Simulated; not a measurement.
Input and command of a plane-wave DFT calculation:

```yaml
crystal:
  lattice:
    - [3.2024995621, 0.0, 0.0]
    - [0.0, 3.2024995621, 0.0]
    - [0.0, 0.0, 26.5948902205]
  atoms:
    - { symbol: Si, position: [0.0, 0.0, 0.3196102683] }
    - { symbol: W, position: [0.5, 0.5, 0.3682478814] }
    - { symbol: Si, position: [0.0, 0.0, 0.4168854943] }
    - { symbol: Si, position: [0.5, 0.5, 0.464397271] }
    - { symbol: W, position: [0.0, 0.0, 0.5127366349] }
    - { symbol: Si, position: [0.5, 0.5, 0.5600015636] }
    - { symbol: C, position: [0.0, 0.0, 0.6028669408] }
    - { symbol: H, position: [0.0, 0.0, 0.6442282696] }
basis:
  ecutwfc: 420
kpoints:
  mp_grid: { grid: [9, 9, 1] }
hamiltonian:
  xc: pbesol
scf:
  occupations: { method: gaussian, width: 0.1 }
output:
  forces: true
  eigenvalues: true
  write_density: true
  write_potential: true
  elf: true
  volumetric_format: npy
relax:
  adjacent_minimum: "off"
  f_tol: 0.03
  max_steps: 70
  constraints: [{ sites: [0, 1, 2] }]
efield:
  axis: 3
  dipole_correction: true
  ramp_width: 0.04
```

```bash
dft run input.yaml --threads 1 --pin off --max-ram 2560MiB --backend cpu --events-out ev --progress --plain --runs-dir out
```

Processor: Intel(R) Xeon(R) Platinum 8488C (Sapphire Rapids), 1 thread, on a host shared with other jobs.

How long does it run, and how much memory does it take?

About 60 s on 1 thread of Intel(R) Xeon(R) Platinum 8488C (Sapphire Rapids), with other jobs on the host, peak memory 0.55 GiB. It solves 33 bands at 15 k points (the mesh reduced by the symmetry that the task leaves, which can be less than the crystal's) with about 5329 plane waves, in 34 SCF iterations over 6 ionic steps.
